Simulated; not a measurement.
# SrCd2P2: an axial (c/a) deformation path

One table from this session's results is given with a row withheld; the runs are named, their logs left out.

Method: DFT LDA, scalar-relativistic, plane waves, PAW.

1 further run of the same task is left out (set aside as unsound or not needed).

### The system as given

It takes space group P-3m1 (No. 164, trigonal). Conventional cell: a = 4.360 Å, b = 4.360 Å, c = 7.312 Å, α = 90.00°, β = 90.00°, γ = 120.00°. Sr (site symmetry -3m) has 6 P at 3.13 Å as nearest neighbours. Cd (site symmetry 3m) is surrounded by 4 P at 2.64 to 2.78 Å. P (site symmetry 3m) has 4 Cd at 2.64 to 2.78 Å and 3 Sr at 3.13 Å as nearest neighbours.

Coordinates:

```cif
data_structure
_symmetry_space_group_name_H-M 'P 1'
_symmetry_Int_Tables_number 1
_cell_length_a 4.3595
_cell_length_b 4.3595
_cell_length_c 7.3115
_cell_angle_alpha 90.000
_cell_angle_beta 90.000
_cell_angle_gamma 120.000
_cell_volume 120.34
loop_
_atom_site_label
_atom_site_type_symbol
_atom_site_fract_x
_atom_site_fract_y
_atom_site_fract_z
_atom_site_occupancy
Sr1 Sr 0.00000 0.00000 0.00000 1
Cd1 Cd 0.33333 0.66667 0.63487 1
Cd2 Cd 0.66667 0.33333 0.36513 1
P1 P 0.66667 0.33333 0.74567 1
P2 P 0.33333 0.66667 0.25433 1
```

The structure comes from the Materials Project (structure only).

Set-up of the first run:

Input file input.yaml:

```yaml
crystal:
  lattice:
    - [4.359522221, 0.0, 0.0]
    - [-2.1797611105, 3.7754569917, 0.0]
    - [0.0, 0.0, 7.31153407]
  atoms:
    - { symbol: Sr, position: [0.0, 0.0, 0.0] }
    - { symbol: Cd, position: [0.33333333, 0.66666667, 0.63487128] }
    - { symbol: Cd, position: [0.66666667, 0.33333333, 0.36512872] }
    - { symbol: P, position: [0.66666667, 0.33333333, 0.74567479] }
    - { symbol: P, position: [0.33333333, 0.66666667, 0.25432521] }
basis:
  ecutwfc: 420
kpoints:
  mp_grid: { grid: [6, 6, 4] }
hamiltonian:
  xc: lda
scf:
  occupations: { method: gaussian, width: 0.1 }
output:
  forces: true
  stress: true
  eigenvalues: true
```

Steps of the session up to this table: Quick check of gap, pressure and forces; The undisturbed cell; ρ = 0.850; ρ = 1.200; ρ = 0.920; At ρ = 1.100; At ρ = 0.960; Point ρ = 1.050; At ρ = 0.800; At ρ = 1.300.

One table of the session follows, with a row left open; its other results are not shown here.

The scan, with free energies counted from the undisturbed cell:

| ρ | ΔE (meV/atom) | pressure (GPa) | gap on the mesh (eV) |
| --- | --- | --- | --- |
| 0.800 | 183.5 | -1.7 | 0.00 |
| 0.850 | ? | ? | ? |
| 0.920 | 25.4 | -4.2 | 0.14 |
| 0.960 | 6.1 | -4.4 | 0.47 |
| 1.000 | 0.0 | -4.3 | 0.55 |
| 1.050 | 8.4 | -4.1 | 0.46 |
| 1.100 | 32.2 | -3.6 | 0.26 |
| 1.200 | 118.1 | -2.2 | 0.00 |
| 1.300 | 241.7 | -0.6 | 0.00 |

Q: Estimate the row for ρ = 0.850 from the others.

Worked estimate for «ΔE (meV/atom)». A straight line through the neighbours (0.800, 183.5) and (0.920, 25.4) gives 183.5 + (25.4 − 183.5) × (0.850 − 0.800) / (0.920 − 0.800) = 117.6; a parabola fitted to 3 rows on both sides gives 99.4.

**Answer.** ΔE (meV/atom): 96.3; pressure (GPa): -3.2; gap on the mesh (eV): 0.09. In «ΔE (meV/atom)» the line misses by +21.3 and the parabola by +3.1.

Where the gap reads zero, the mesh chosen for the insulator is on the coarse side.

Timing: 9 of the runs behind this (LDA single point; inputs of 5 atoms) took 2 to 8.7 s of wall time each (median 7.6 s), on one thread (processor not recorded). The program was a development build.
